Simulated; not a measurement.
Input, command and steps of a relaxation.

```yaml
crystal:
  lattice:
    - [-2.5695489597, 2.5695489597, 5.3446290379]
    - [2.5695489597, -2.5695489597, 5.3446290379]
    - [2.5695489597, 2.5695489597, -5.3446290379]
  atoms:
    - { symbol: Zn, position: [0.5, 0.5, 0.0] }
    - { symbol: Ga, position: [0.75, 0.25, 0.5] }
    - { symbol: Ga, position: [0.25, 0.75, 0.5] }
    - { symbol: S, position: [0.1161644779, 0.1161644779, 0.4782904838] }
    - { symbol: S, position: [0.3621260059, 0.8838355221, 0.0] }
    - { symbol: S, position: [0.6378739941, 0.6378739941, 0.5217095162] }
    - { symbol: S, position: [0.8838355221, 0.3621260059, 0.0] }
basis:
  ecutwfc: 500
kpoints:
  mp_grid: { grid: [8, 8, 8] }
hamiltonian:
  xc: r2scan
scf:
  occupations: { method: gaussian, width: 0.02 }
output:
  forces: true
  stress: true
  eigenvalues: true
relax:
  adjacent_minimum: "off"
  f_tol: 0.01
  max_steps: 30
  cell: { stress_tol: 0.1, fix: [volume] }
```

```bash
dft run input.yaml --threads 2 --pin off --max-ram 5120MiB --backend cpu --events-out ev --progress --plain --runs-dir out
```

The calculation used DFT r2SCAN, scalar-relativistic, plane waves, PAW.

The volume is held at 0.97 times that of the relaxed cell.

Of 4 frames 3 are shown, positions in Å and forces in eV/Å; the SCF threshold varies from step to step. Steps run on the plane waves of an earlier cell, with a Pulay correction in the pressure. The basis is chosen afresh for the last frame, the zero of the energies, and at times for earlier ones too; energy and pressure step there, also at an unchanged geometry.

```xyz
7
Lattice="-2.5695 2.5695 5.3446 2.5695 -2.5695 5.3446 2.5695 2.5695 -5.3446" Properties=species:S:1:pos:R:3:forces:R:3 pbc="T T T" step=1 free_energy_over_end_meV_per_atom=1.63 pressure_GPa=2.59
Zn    0.0000    0.0000    5.3446    0.0000    0.0000    0.0000
Ga    0.0000    2.5695    2.6723    0.0000    0.0000    0.0000
Ga    2.5695    0.0000    2.6723    0.0000    0.0000    0.0000
S     1.2290    1.2290   -1.3146   -0.0916   -0.0916    0.1617
S     1.3406   -1.3406    6.6592    0.0916   -0.0916   -0.1617
S     1.3406    1.3406    4.0301    0.0916    0.0916    0.1617
S    -1.3406    1.3406    6.6592   -0.0916    0.0916   -0.1617
7
Lattice="-2.5703 2.5703 5.3415 2.5703 -2.5703 5.3415 2.5703 2.5703 -5.3415" Properties=species:S:1:pos:R:3:forces:R:3 pbc="T T T" step=2 free_energy_over_end_meV_per_atom=0.10 pressure_GPa=1.90
Zn    0.0000    0.0000    5.3415    0.0000    0.0000    0.0000
Ga    0.0000    2.5703    2.6708    0.0000    0.0000    0.0000
Ga    2.5703    0.0000    2.6708    0.0000    0.0000    0.0000
S     1.2173    1.2173   -1.2994   -0.0251   -0.0251    0.0159
S     1.3530   -1.3530    6.6410    0.0251   -0.0251   -0.0159
S     1.3530    1.3530    4.0421    0.0251    0.0251    0.0159
S    -1.3530    1.3530    6.6410   -0.0251    0.0251   -0.0159
7
Lattice="-2.5736 2.5736 5.3278 2.5736 -2.5736 5.3278 2.5736 2.5736 -5.3278" Properties=species:S:1:pos:R:3:forces:R:3 pbc="T T T" step=4 free_energy_over_end_meV_per_atom=0.00 pressure_GPa=1.72
Zn    0.0000    0.0000    5.3278    0.0000    0.0000    0.0000
Ga    0.0000    2.5736    2.6639    0.0000    0.0000    0.0000
Ga    2.5736    0.0000    2.6639    0.0000    0.0000    0.0000
S     1.2151    1.2151   -1.2928    0.0014    0.0014    0.0016
S     1.3585   -1.3585    6.6207   -0.0014    0.0014   -0.0016
S     1.3585    1.3585    4.0350   -0.0014   -0.0014    0.0016
S    -1.3585    1.3585    6.6207    0.0014   -0.0014   -0.0016
```

The run took 88 s on 2 threads of AMD EPYC 7R43 64-Core Processor (Zen 3), on a shared host, peak memory 1.1 GiB.